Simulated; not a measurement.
Set up this calculation, as the native input.

```
Task                : single point
Functional          : PBEsol
Potentials or basis : all-electron LAPW, scalar-relativistic
Cutoff              : 308 eV (chosen from the basis error)
Basis error allowed : 0.001 eV/atom
k mesh              : 8 × 8 × 8
Occupations         : fermi-dirac, width 0.05 eV
Spin                : no spin polarisation
```

Crystal: Ga2Pt.

```
CELL_PARAMETERS angstrom
0.00000 2.95550 2.95550
2.95550 0.00000 2.95550
2.95550 2.95550 0.00000
ATOMIC_POSITIONS crystal
Pt 0.00000 0.00000 0.00000
Ga 0.75000 0.75000 0.75000
Ga 0.25000 0.25000 0.25000
```

These files were run (other wordings do the same):

input.yaml

```yaml
crystal:
  lattice:
    - [0.0, 2.9555, 2.9555]
    - [2.9555, 0.0, 2.9555]
    - [2.9555, 2.9555, 0.0]
  atoms:
    - { symbol: Pt, position: [0.0, 0.0, 0.0] }
    - { symbol: Ga, position: [0.75, 0.75, 0.75] }
    - { symbol: Ga, position: [0.25, 0.25, 0.25] }
kpoints:
  mp_grid: { grid: [8, 8, 8] }
scf:
  occupations: { method: fermi_dirac, width: 0.05 }
hamiltonian:
  xc: pbesol
  pseudopotentials: { kind: all_electron, lapw: { basis_error: 0.001 } }
output:
  forces: true
  stress: true
  eigenvalues: true
  populations: true
```

Potentials or basis: all-electron LAPW, scalar-relativistic.

Run with:

```sh
$ dft run input.yaml --threads 2 --pin off --max-ram 8192MiB --backend cpu --events-out ev --progress --plain --runs-dir out
```

It gave:

```yaml
Pressure: 0.7 GPa
Band_gap_on_the_k_mesh: none (metal or under the smearing width)
Loewdin_charges: Pt +0.39; Ga -0.14 e
```

Wall time 10 s on 2 threads of Arm Neoverse V2 (shared host), peak memory 0.46 GiB.
